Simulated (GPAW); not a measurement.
The system is WSeS.

```xyz
6
Lattice="3.2481 0.0000 0.0000 -1.6241 2.8129 0.0000 0.0000 0.0000 13.4588" Properties=species:S:1:pos:R:3 pbc="T T T"
W     1.6241    0.9376   10.0019
W     0.0000    1.8753    3.4568
Se    1.6241    0.9376    1.7594
Se    0.0000    1.8753   11.6994
S     0.0000    1.8753    8.4758
S     1.6241    0.9376    4.9829
```

The cell comes from a database or a generator and needn't be the stable form of this composition.

Base run:

```yaml
Program: GPAW 26.7.0
Functional: PBEsol
Potentials_or_basis: PAW data sets generated in the run's folder for this functional
Cutoff: 600 eV
Basis: pw
k_mesh: 7 × 7 × 2
Occupations: fermi-dirac, width 0.05 eV
Spin: no spin polarisation
Hubbard_terms: W d U = 6 eV
```

Its results: pressure 0.1 GPa; largest force 0.218 eV/Å.

Problem. The run is repeated on the same cell with these changes: hubbard terms from W d U = 6 eV to none. What comes out?

Solution. Pressure -2.7 GPa; largest force 0.114 eV/Å.

Caveats: this functional lacks dispersion, which binds the layers, so the pressure and a relaxed spacing across them are unreliable.

Not every run made on this cell is shown here.

Wall times with 6 atoms in the input: PBEsol band structure, 4.8 min; PBEsol+U band structure, 5.2 min. They ran on one thread of Intel Xeon Platinum 8259CL (Skylake/Cascade Lake). Each time covers all that its run computed. The hosts were shared, so the times are rough.
